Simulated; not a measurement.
Runs of the program on TiPd. It takes space group P4/mmm (No. 123, tetragonal). Conventional cell: a = 2.815 Å, b = 2.815 Å, c = 3.866 Å, α = 90.00°, β = 90.00°, γ = 90.00°. Around Pd (site symmetry 4/mmm) lie 8 Ti at 2.77 Å and 4 Pd at 2.81 Å. Ti (site symmetry 4/mmm) is surrounded by 8 Pd at 2.77 Å and 4 Ti at 2.81 Å. The cell comes from a database or a generator and needn't be the stable form of this composition.

| potentials or basis | k mesh | cutoff (eV) | basis error allowed | pressure (GPa) |
| --- | --- | --- | --- | --- |
| all-electron LAPW, scalar-relativistic | 7 × 7 × 5 | 253 | 0.001 eV/atom | -3.6 |
| all-electron LAPW, non-relativistic | 9 × 9 × 7 | 254 | 0.001 eV/atom | (a) |
| all-electron LAPW, inner shells corrected to Dirac's equation | 9 × 9 × 7 | 253 | 0.001 eV/atom | -4.0 |
| all-electron PAW datasets made for the crystal | 9 × 9 × 7 | 260 | - | -4.0 |
| all-electron LAPW, scalar-relativistic | 9 × 9 × 7 | 253 | 0.001 eV/atom | -4.0 |

Alike in all rows: task band structure; level PBEsol; no spin polarisation; cell as given; smearing fermi-dirac 0.05 eV.

Question: Fill in the values left out.

Answer: (a) 1.5.

Caveats: the k mesh is thin for a metal, which can move the energy by tens of meV per atom (some runs); relativity is left out, which matters for the heavier elements (some runs).

The runs don't all hold the same shells in valence.

Cost: 5 timed runs behind this (PBEsol band structure; inputs of 2 atoms) took 11 to 17 s of wall time each (median 15 s), on one thread of AMD EPYC 7R13 (Zen 3). Launch command: `dft run input.yaml --threads 1 --pin off --max-ram 3072MiB --backend cpu --events-out ev --progress --plain --runs-dir out`. The hosts were shared, and the program was a development build.
